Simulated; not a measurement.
A run of the program:

The input input.yaml:

```yaml
crystal:
  lattice:
    - [3.92, 0.0, 0.0]
    - [0.0, 3.92, 0.0]
    - [0.0, 0.0, 3.92]
  atoms:
    - { symbol: La, position: [0.0, 0.0, 0.0] }
    - { symbol: Ti, position: [0.5, 0.5, 0.5] }
    - { symbol: O, position: [0.5, 0.0, 0.5] }
    - { symbol: O, position: [0.0, 0.5, 0.5] }
    - { symbol: O, position: [0.5, 0.5, 0.0] }
hamiltonian:
  xc: r2scan
  pseudopotentials: { kind: paw }
kpoints:
  mp_grid: { grid: [7, 7, 7] }
  band_path:
    path:
      - [[0.0, 0.0, 0.0], [0.0, 0.5, 0.0], [0.5, 0.5, 0.0], [0.0, 0.0, 0.0], [0.5, 0.5, 0.5], [0.0, 0.5, 0.0]]
      - [[0.5, 0.5, 0.0], [0.5, 0.5, 0.5]]
    npoints: 14
scf:
  occupations: { method: fermi_dirac, width: 0.05 }
  n_extra_bands: 12
output:
  forces: true
  stress: true
  eigenvalues: true
  fatbands: false
  write_density: true
  write_potential: true
  elf: true
  volumetric_format: npy
```

Potentials or basis: built-in PAW.

Run with:

```sh
$ dft run input.yaml --threads 2 --pin off --max-ram 5632MiB --backend cpu --events-out ev --progress --plain --runs-dir out
```

Hardware: 2 threads of AMD EPYC 7R43 64-Core Processor (Zen 3), with other jobs on the host.

Question: Estimate the wall time of this run.

Answer: Run time: 5.9 s on 2 threads of AMD EPYC 7R43 64-Core Processor (Zen 3), on a shared host, peak memory 0.57 GiB. Counts: scf iterations 9, plane waves 1551, k points 20, bands 33.
